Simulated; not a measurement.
## ThSb (Fm-3m): what a change of settings does

```
CELL_PARAMETERS angstrom
0.00000 3.15900 3.15900
3.15900 0.00000 3.15900
3.15900 3.15900 0.00000
ATOMIC_POSITIONS crystal
Th 0.00000 0.00000 0.00000
Sb 0.50000 0.50000 0.50000
```

Unless marked otherwise, the numbers come from PBEsol, PAW on the program's default frozen-core files (fitted under PBE), scalar-relativistic. k mesh 12×12×12, strains of ±0.005, Fermi-Dirac smearing of 0.080 eV, cutoff 420 eV. The lattice is the database's; the atoms were relaxed by PAW.

With these settings the run gives C11 = 214.5, C44 = 11.8 GPa and B_V = 82.7 GPa (clamped ions).

Task: The run is repeated in the same cell with hamiltonian.xc from pbesol to revpbe. What moves, and by how much?

Result: C11: +5.99 %; C44: -8.24 %; B_V: +8.46 %. The cell isn't relaxed anew, and its pressure at the new settings is 3.2 GPa; in its own relaxed cell the change can differ in size and sign.

Known limits: frozen-core PAW files fitted under PBE, their cores solved anew for the functional of the run; responses of metals move with mesh and smearing; no spin-orbit coupling on heavy atoms; the cell carries a residual stress at this level.

Of two timed runs behind this (inputs of 2 atoms), the shorter took 85 s of wall time and the longer 99 s, on one thread of Intel Xeon Platinum 8488C (Sapphire Rapids). Of these: PBEsol elastic-constant run, 85 s. The hosts were shared, so the times are rough. The program was a development build.
